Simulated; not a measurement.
LaPd3:

```
CELL_PARAMETERS angstrom
4.22800 0.00000 0.00000
0.00000 4.22800 0.00000
0.00000 0.00000 4.22800
ATOMIC_POSITIONS crystal
La 0.00000 0.00000 0.00000
Pd 0.50000 0.50000 0.00000
Pd 0.50000 0.00000 0.50000
Pd 0.00000 0.50000 0.50000
```

```yaml
Program: an electronic-structure code
Task: single point
Functional: PBE
Potentials_or_basis: built-in PAW
Cutoff: "420 eV (not typed: the program's choice for these potentials)"
k_mesh: 6 × 6 × 6
Occupations: fermi-dirac, width 0.05 eV
Spin: no spin polarisation
```

On this cell: pressure 0.5 GPa; largest force zero by symmetry; band gap on the k mesh none (metal or under the smearing width).

The same run follows on a disturbed copy (atoms moved at random, drawn with an rms of 0.05 Å):

```
La Pd
1.0
     4.22800    0.00000    0.00000
     0.00000    4.22800    0.00000
     0.00000    0.00000    4.22800
La Pd
1 3
Cartesian
  -0.0176 0.0030 0.0016
  2.1494 2.1378 -0.0284
  2.1086 0.0056 2.0392
  0.0117 2.1381 2.1358
```

**Question.** What changes?

**Answer.** The energy (extrapolated to zero smearing) moves by +5.2 meV/atom; pressure 0.6 GPa; largest force 0.331 eV/Å; band gap on the k mesh none (metal or under the smearing width).

Forces in eV/Å, atoms in the order of the input:
```
La   0.174  0.116 -0.149
Pd  -0.202 -0.090  0.000
Pd   0.008  0.064  0.325
Pd   0.020 -0.090 -0.175
```

Stress tensor (GPa, compression positive):
```
 0.68  0.03 -0.07
 0.03  0.61  0.04
-0.07  0.04  0.66
```

Of two timed runs behind this (PBE single point; inputs of 4 atoms), the shorter took 1.7 s of wall time and the longer 24 s, on 2 threads of Arm Neoverse V1. Launch command: `dft run input.yaml --threads 2 --pin off --max-ram 5120MiB --backend cpu --events-out ev --progress --plain --runs-dir out`. The hosts were shared with other jobs. The program was a development build.
